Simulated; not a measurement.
# TaC (Fm-3m): a series of runs

One crystal, TaC, is run at these levels: RPBE, PBEsol, LDA; tasks: band structure, single point, equation of state.

Program: an electronic-structure code. These are calculated values, not measurements. Logs are shortened: lines on timing, memory, paths and dates and some standing lists are left out, and cuts for length are marked.

## 1. The structure

The structure is cubic, space group Fm-3m (No. 225). The conventional cell has a = 4.446 Å, b = 4.446 Å, c = 4.446 Å, α = 90.00°, β = 90.00°, γ = 90.00°. Ta (site symmetry m-3m) has 6 C at 2.22 Å as nearest neighbours. Around C (site symmetry m-3m) lie 6 Ta at 2.22 Å.

## 2. Band structure, RPBE

File input.yaml:

```yaml
crystal:
  lattice:
    - [0.0, 2.223, 2.223]
    - [2.223, 0.0, 2.223]
    - [2.223, 2.223, 0.0]
  atoms:
    - { symbol: Ta, position: [0.0, 0.0, 0.0] }
    - { symbol: C, position: [0.5, 0.5, 0.5] }
kpoints:
  mp_grid: { grid: [10, 10, 10] }
  band_path:
    path:
      - [0.0, 0.0, 0.0]
      - [0.5, 0.0, 0.5]
      - [0.5, 0.25, 0.75]
      - [0.375, 0.375, 0.75]
      - [0.0, 0.0, 0.0]
      - [0.5, 0.5, 0.5]
      - [0.625, 0.25, 0.625]
      - [0.5, 0.25, 0.75]
    npoints: 6
scf:
  occupations: { method: fermi_dirac, width: 0.05 }
hamiltonian:
  xc: rpbe
  pseudopotentials: { kind: all_electron, lapw: { basis_error: 0.001 } }
output:
  forces: true
  stress: true
  eigenvalues: true
```

Potentials or basis: all-electron LAPW, scalar-relativistic.

Launch:

```bash
> dft run input.yaml --threads 1 --pin off --max-ram 3072MiB --backend cpu --events-out ev --progress --plain --runs-dir out
```

Output:

```text
Warning: RAYON_NUM_THREADS=1 ignored (pool sized by the plan → 1); use --threads N
LAPW: plane waves up to 9.305 Å⁻¹, error target 1.0e-3 eV per atom; small_component_spin mean_spin; C in spheres of 0.912 Å, 6 of its electrons in bands, Dirac shells []; Ta in spheres of 1.311 Å, 43 of its electrons in bands, Dirac shells [] (how accurate: hamiltonian.pseudopotentials.lapw.basis_error, Limitations)
Engine: dft, aarch64-unknown-linux-gnu
Pseudopotentials: kind: all_electron
Pseudopotential: Ta, LAPW, valence charge 43, lapw/all_electron/scalar/gaussian/Ta, Koelling and Harmon's equation, gaussian nucleus
Pseudopotential: C, LAPW, valence charge 6, lapw/all_electron/scalar/gaussian/C, Koelling and Harmon's equation, gaussian nucleus
Functional definition: RPBE
  parameter kappa = 0.804
  parameter beta = 0.06672455060314922
  exchange = rpbe_x(kappa = kappa, mu = beta*pi^2/3)
  correlation = pbe_c(beta = beta)
Crystal: 2 atoms, lattice volume = 21.971 Å³
Basis set: ecut = 329.87524847394366 eV, 307 PW (Γ), exchange–correlation at level 2
Bands: 30, of which v1, the nominal top of the filled ones, is band 25 counted from 1 (24 counted from 0)
Symmetry: 48 space group operations
Space group: Fm-3m (ITA 225), of the structure as read, at distance tolerance 2.8e-5 Å
k-points: 47 of 1000
Non-local potential: Ta, projectors of the file, none
Non-local potential: C, projectors of the file, none
Initial density: superposition of atomic densities (chi_scale 0.1, normalization cell, long waves kept (reshape's long-wave potential 0.00 eV rms))
Initial wavefunctions: plane waves of lowest kinetic energy (no species holds an atomic orbital)
Functional: x = rpbe, c = pbe(β = 0.06672455060314922)
iter 1 solved again at ethr=1.11e-2 eV; its pass at ethr=1.00e-1 eV (dr2=5.46e0 eV) is discarded
SCF iter   1: F=—  HF=-425622.963961 eV  |F-HF|=—  |Δ(HF+E_count)|=         —  Δρ=1.39e-1  dr2=5.46e0  ethr=1.11e-2  ⟨swp⟩=2.0  Hψ=8506  notcnv=0
preconditioner: auto → Kerker (q_TF=auto, 3.119 Å⁻¹)  [metal: Δε(μ)=0.088 eV  Ē_g=23.392 eV  σ=0.050 eV  W_gap=0.41  n_scr=14 (ndim 8)  ℏωp=42.7 eV  f_vac=0.000  D(μ)=0.47/eV (n_scr^D=0)]
iter 2 solved again at ethr=6.82e-4 eV; its pass at ethr=1.11e-2 eV (dr2=3.34e-1 eV) is discarded
SCF iter   2: F=—  HF=-425620.963495 eV  |F-HF|=—  |Δ(HF+E_count)|=    2.00e0  Δρ=3.47e-2  dr2=3.34e-1  ethr=6.82e-4  ⟨swp⟩=2.0  Hψ=7149  notcnv=0
SCF iter   3: F=—  HF=-425620.952696 eV  |F-HF|=—  |Δ(HF+E_count)|=         —  Δρ=2.90e-2  dr2=2.51e-1  ethr=6.82e-4  ⟨swp⟩=2.0  Hψ=3990  notcnv=0
the basis was enlarged: its passes take 260.5 KiB over the memory plan, 1 of 1 planned eigensolver slots
SCF iter   4: F=—  HF=-425620.948005 eV  |F-HF|=—  |Δ(HF+E_count)|=   4.69e-3  Δρ=1.15e-2  dr2=3.67e-2  ethr=5.11e-4  ⟨swp⟩=2.0  Hψ=3921  notcnv=0
SCF iter   5: F=—  HF=-425620.932315 eV  |F-HF|=—  |Δ(HF+E_count)|=   1.57e-2  Δρ=2.98e-3  dr2=1.24e-3  ethr=7.50e-5  ⟨swp⟩=2.2  Hψ=4240  notcnv=0
SCF iter   6: F=—  HF=-425620.932845 eV  |F-HF|=—  |Δ(HF+E_count)|=   5.30e-4  Δρ=9.75e-4  dr2=2.37e-4  ethr=2.54e-6  ⟨swp⟩=2.1  Hψ=4103  notcnv=0
SCF iter   7: F=—  HF=-425620.932828 eV  |F-HF|=—  |Δ(HF+E_count)|=   1.73e-5  Δρ=3.02e-4  dr2=2.28e-5  ethr=4.84e-7  ⟨swp⟩=2.0  Hψ=4099  notcnv=0
SCF iter   8: F=—  HF=-425620.932828 eV  |F-HF|=—  |Δ(HF+E_count)|=   6.33e-8  Δρ=8.35e-5  dr2=1.35e-6  ethr=4.64e-8  ⟨swp⟩=2.0  Hψ=4102  notcnv=0
SCF iter   9: F=—  HF=-425620.932827 eV  |F-HF|=—  |Δ(HF+E_count)|=   1.15e-7  Δρ=3.77e-5  dr2=3.45e-7  ethr=2.75e-9  ⟨swp⟩=2.1  Hψ=4110  notcnv=0
SCF iter  10: F=-425620.932827 eV  HF=-425620.932827 eV  |F-HF|=2.33e-9  |Δ(HF+E_count)|=   5.90e-8  Δρ=7.75e-6  dr2=8.34e-9  ethr=7.04e-10  ⟨swp⟩=2.9  Hψ=4235  notcnv=0
SCF 1 converged in 10 iterations: F = -425620.932827 eV  dr2 = 8.34e-9
NSCF: frozen V_eff on 43 k-points
SCF converged after 10 iterations
Free energy (F): -425620.932827 eV
Harris-Foulkes:  -425620.932827 eV  (|F-HF|=2.33e-9)
Internal energy: -425620.930381 eV  (E = F + TS)
E sigma→0 (E₀):  -425620.931604 eV
Entropy (-TS):   -0.002447 eV (-1.223 meV/atom)
Fermi energy:    25.365094 eV
--- Per-component energies (eV) ---
  E_band       = -4534.332164
  E_kinetic    = 474995.586233
  E_xc         = -8786.116662
  E_electrostatic = -891830.399952  (all electrons and nuclei)
  E_smearing   = -0.002447  (= −TS)
  E_closure    = 0.000000  (closes the sum)
  E_atoms      = -425601.758097  (free atoms, spherical and without spin; not in F)
  Σ components = -425620.932827   (vs F -425620.932827, Δ=0.00e0)
  Basis errors (estimates in eV, not in F): energy 3.6e-4 per atom: plane waves 3.2e-4 (1.8e-4 summed), levels above the bands 3.0e-88, relativity 8.3e-8, radial functions 4.1e-5, core shells 2.0e-7; eigenvalues (radial functions only) 3.8e-6; not estimated: angular momenta, meshes, grids; target (lapw.basis_error) 1.0e-3; muffin-tin radii C 0.912 Å, Ta 1.311 Å
--- Forces (eV/Å), atoms counted from 1 ---
  atom   1  Ta    -0.00000000     0.00000000    -0.00000000
  atom   2  C      0.00000000    -0.00000000    -0.00000000
  max |Σ_I F_I| component: 7.72e-31 eV/Å
--- Stress (GPa, compression-positive) ---
       10.861567       0.000000      -0.000000
        0.000000      10.861567       0.000000
       -0.000000       0.000000      10.861567
  P = ⅓ Tr σ = 10.8616 GPa (108.616 kbar)
--- Band table (eV; the first three rows and the last of 47) ---
  k-point 0: bands = ["-370.7544", "-370.7544", "-370.7544", "-240.9152", "-192.2792", "-192.2792", "-192.2792", "-192.2753", "-192.2753", "-43.3777", "-9.6393", "-9.6393", "-9.6393", "4.8458", "4.8476", "4.8476", "4.8476", "4.8953", "4.8953", "4.8953", "10.5013", "24.0735", "24.0735", "24.0735", "24.9042", "24.9042", "24.9042", "26.0750", "26.0750", "31.9878"]
  k-point 1: bands = ["-370.7544", "-370.7544", "-370.7544", "-240.9152", "-192.2792", "-192.2792", "-192.2792", "-192.2753", "-192.2753", "-43.3732", "-9.7132", "-9.6467", "-9.6467", "4.8459", "4.8486", "4.8506", "4.8506", "4.8920", "4.8920", "4.8955", "10.7826", "22.8535", "23.2973", "23.2973", "24.6190", "24.6190", "25.5480", "27.6976", "27.6976", "32.5221"]
  k-point 2: bands = ["-370.7544", "-370.7544", "-370.7544", "-240.9152", "-192.2792", "-192.2792", "-192.2792", "-192.2753", "-192.2753", "-43.3613", "-9.9022", "-9.6660", "-9.6660", "4.8421", "4.8555", "4.8583", "4.8583", "4.8835", "4.8835", "4.8959", "11.5721", "21.0503", "21.8726", "21.8726", "25.3296", "25.3296", "26.1210", "30.0213", "30.0213", "33.6223"]
  k-point 46: bands = ["-370.7544", "-370.7544", "-370.7544", "-240.9152", "-192.2792", "-192.2792", "-192.2792", "-192.2753", "-192.2753", "-43.3141", "-10.1540", "-10.0325", "-9.9040", "4.8614", "4.8637", "4.8649", "4.8704", "4.8745", "4.8747", "4.8800", "13.3848", "20.3566", "20.3789", "20.4314", "26.0819", "27.9360", "29.5807", "30.2877", "31.9458", "37.2963"]
```

Wall time 13 s (1 thread of Arm Neoverse V2, shared host); peak memory 0.32 GiB.

Results:

* Free energy: -425620.9328 eV
* Pressure: 10.9 GPa
* Band gap along the path: none (metal or under the smearing width)

Levels at the corners of the path, in eV from the Fermi level:
```
point  band 22  band 23  band 24  band 25  band 26  band 27
    Γ    -1.29    -1.29    -1.29    -0.46    -0.46    -0.46
    X    -4.62    -4.54    -1.75    -1.75     2.69     4.20
    W    -5.28    -4.99    -4.99     1.67     1.67     4.22
    K    -5.90    -4.89    -3.83    -0.57     3.25     4.08
    Γ    -1.29    -1.29    -1.29    -0.46    -0.46    -0.46
    L    -8.74    -5.49    -5.49     2.81     2.81     3.80
    U    -5.90    -4.89    -3.83    -0.57     3.25     4.08
    W    -5.28    -4.99    -4.99     1.67     1.67     4.22
```

Caveat: spin-orbit coupling is left out, which moves the levels of the heavy elements.

(Continued in part 2 of 2.)
